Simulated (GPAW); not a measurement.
Crystal: LuAs.

```
CELL_PARAMETERS angstrom
0.00000 2.83819 2.83819
2.83819 0.00000 2.83819
2.83819 2.83819 0.00000
ATOMIC_POSITIONS crystal
Lu 0.50000 0.50000 0.50000
As 0.00000 0.00000 0.00000
```

The cell is a database's computed one.

| Property | Result |
| --- | --- |
| Program | GPAW 26.7.0 |
| Task | single point |
| Functional | PBE |
| Potentials or basis | GPAW PAW data sets (gpaw-data 1.2.1) |
| Cutoff | 800 eV |
| Basis | pw |
| k mesh | 8 × 8 × 8 |
| Occupations | fermi-dirac, width 0.05 eV |
| Spin | no spin polarisation |

On this cell: pressure 1.0 GPa; largest force zero by symmetry; band gap on the k mesh none (metal or under the smearing width).

The same run follows on a disturbed copy (atoms moved at random, drawn with an rms of 0.05 Å):

```
Lu As
1.0
     0.00000    2.83819    2.83819
     2.83819    0.00000    2.83819
     2.83819    2.83819    0.00000
Lu As
1 1
Direct
  0.49746 0.49881 0.50114
  0.00801 0.97832 0.99404
```

Task: What does the disturbed cell give?

Result: The energy (extrapolated to zero smearing) moves by +9.9 meV/atom; pressure 1.3 GPa; largest force 0.468 eV/Å; band gap on the k mesh none (metal or under the smearing width).

Forces in eV/Å, atoms in the order of the input:
```
Lu  -0.438  0.054 -0.154
As   0.438 -0.054  0.154
```

Stress tensor (GPa, compression positive):
```
 1.70  0.03 -0.09
 0.03  1.00  0.01
-0.09  0.01  1.08
```

Caveats: one-centre terms of the f shell are cut off.

Time and hardware: of two timed runs behind this (PBE single point; inputs of 2 atoms), the shorter took 72 s of wall time and the longer 9.6 min, on one thread of Arm Neoverse N1. The hosts were shared with other jobs.
